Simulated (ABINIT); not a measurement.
Runs of ABINIT 10.8.3 (patched build) on ScS. It takes space group Fm-3m (No. 225, cubic). The conventional cell has a = 5.166 Å, b = 5.166 Å, c = 5.166 Å, α = 90.00°, β = 90.00°, γ = 90.00°. Sc (site symmetry m-3m) is surrounded by 6 S at 2.58 Å. Around S (site symmetry m-3m) lie 6 Sc at 2.58 Å. 

```csv
potentials or basis,cutoff (eV),fine-grid cutoff,gap on the mesh (eV),pressure (GPa)
unnamed-code NC r2SCAN,1524,-,none,2.7
SG15 NC PBE v1.2,980,-,none,2.7
"unnamed-code PAW PBE default generated set, frozen core",490,979.61 eV,none,2.6
PseudoDojo NC SR PBE v0.4.1 standard,1279,-,none,2.4
JTH PAW PBE v2.0,653,1251.72 eV,none,(a)
```

Alike in all rows: task band structure; level r2SCAN; no spin polarisation; cell as given; k mesh 9 × 9 × 9; smearing fermi-dirac 0.05 eV.

Problem. Fill in the values left out.

Solution. (a) 2.9.

Caveats: the potentials were made for another functional, which shifts forces and pressure (some runs); the PAW data sets were made with another functional, which shifts forces and pressure a little (some runs); the atomic spheres overlap (some runs); a meta-GGA on potentials with a model core is unreliable (some runs).

A gap of «none» marks a metal or a gap under the smearing width.

Run times: 5 timed runs behind this (r2SCAN band structure; inputs of 2 atoms) needed 75 s to 15 min of wall time each (median 1.9 min), on 4 MPI ranks of Arm Neoverse V2. Launch command: `mpirun --bind-to none -np 4 abinit run.abi > log 2>&1`. The hosts were shared with other jobs, which can slow a run.
